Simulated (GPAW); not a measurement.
The system is TaTi3.

```
Ta Ti
1.0
     0.00000    3.26653    3.26653
     3.26653    0.00000    3.26653
     3.26653    3.26653    0.00000
Ta Ti
1 3
Direct
  0.00000 0.00000 0.00000
  0.50000 0.50000 0.50000
  0.75000 0.75000 0.75000
  0.25000 0.25000 0.25000
```

The cell comes from a database or a generator and needn't be the stable form of this composition.

```yaml
Program: GPAW 26.7.0
Task: relaxation of cell and atoms
Functional: PBEsol
Potentials_or_basis: PAW data sets generated in the run's folder for this functional
Cutoff: 600 eV
Basis: pw
k_mesh: 7 × 7 × 7
Occupations: fermi-dirac, width 0.05 eV
Spin: no spin polarisation
```

At the start: pressure -5.3 GPa; volume 17.43 Å³/atom.

**Question.** Where does the relaxation end?

**Answer.** Over 3 steps the energy falls by 9.1 meV/atom and the volume is 16.70 Å³/atom (-4.2 %); space group Fm-3m (No. 225, to 0.05 Å).

The path:
| step | energy change (eV) | largest force (eV/Å) | pressure (GPa) | volume (Å³) |
| --- | --- | --- | --- | --- |
| 1 | 0.0000 | 0.0000 | -5.28 | 69.71 |
| 2 | -0.0114 | 0.0000 | -4.55 | 69.28 |
| 3 | -0.0363 | 0.0000 | 0.12 | 66.79 |

Final structure:
```
Ta Ti
1.0
     0.00000    3.22035    3.22035
     3.22035    0.00000    3.22035
     3.22035    3.22035    0.00000
Ta Ti
1 3
Cartesian
  0.0000 0.0000 0.0000
  3.2203 3.2203 3.2203
  4.8305 4.8305 4.8305
  1.6102 1.6102 1.6102
```

Caveat: the real-space grid changes only in steps as the cell moves.

Time and hardware: the PBEsol cell relaxation behind this (4 atoms in its input) needed 2.6 min of wall time on one thread of Arm Neoverse V2. The host was shared, so the time is rough.
